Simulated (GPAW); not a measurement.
Here is a GPAW 26.7.0 calculation.

The input run.py:

```python
from ase import Atoms
from ase.filters import FrechetCellFilter
from ase.io import write
from ase.optimize import BFGS
from gpaw import GPAW, PW, setup_paths

setup_paths.insert(0, '.')

atoms = Atoms(['Ag'],
              cell=[[0.0, 2.04275, 2.04275],
                    [2.04275, 0.0, 2.04275],
                    [2.04275, 2.04275, 0.0]],
              scaled_positions=[[0.0, 0.0, 0.0]],
              pbc=True)

calc = GPAW(mode=PW(600),
            xc='PBEsol',
            kpts={'size': (11, 11, 11), 'gamma': True},
            occupations={'name': 'fermi-dirac', 'width': 0.05},
            nbands=18,
            convergence={'density': 1e-05, 'forces': 0.0001},
            maxiter=150,
            txt='gpaw.txt')
atoms.calc = calc
opt = BFGS(FrechetCellFilter(atoms), trajectory='relax.traj', logfile='-')
done = opt.run(fmax=0.02, steps=60)
calc.write('gs.gpw')
write('result.traj', atoms)
print('Converged:', done)
print('Cell:', atoms.cell.cellpar().round(4))
print('Volume:', round(atoms.get_volume(), 4))
print(atoms.get_scaled_positions().round(5))
```

Potentials or basis: PAW data sets generated in the run's folder for this functional, pw.

Run with:

```sh
$ gpaw-setup -f PBEsol Ag
$ OMP_NUM_THREADS=1 python run.py
```

Predict the band gap on the k mesh.

none (metal or under the smearing width).

What does it give for the space group after relaxing (to 0.05 Å)?

Fm-3m (No. 225).

What does it give for the relaxed volume?

16.60 Å³/atom.

What does it give for the relaxed cell?

a = 2.864 Å, b = 2.864 Å, c = 2.864 Å, α = 60.00°, β = 60.00°, γ = 60.00°.

Final structure:
```xyz
1
Lattice="0.0000 2.0249 2.0249 2.0249 0.0000 2.0249 2.0249 2.0249 0.0000" Properties=species:S:1:pos:R:3 pbc="T T T"
Ag    0.0000    0.0000    0.0000
```

Caveat: the real-space grid changes only in steps as the cell moves.

Run time: the PBEsol cell relaxation behind this took 32 s of wall time on one thread of Intel Xeon Platinum 8488C (Sapphire Rapids). The host was shared, so the time is rough.
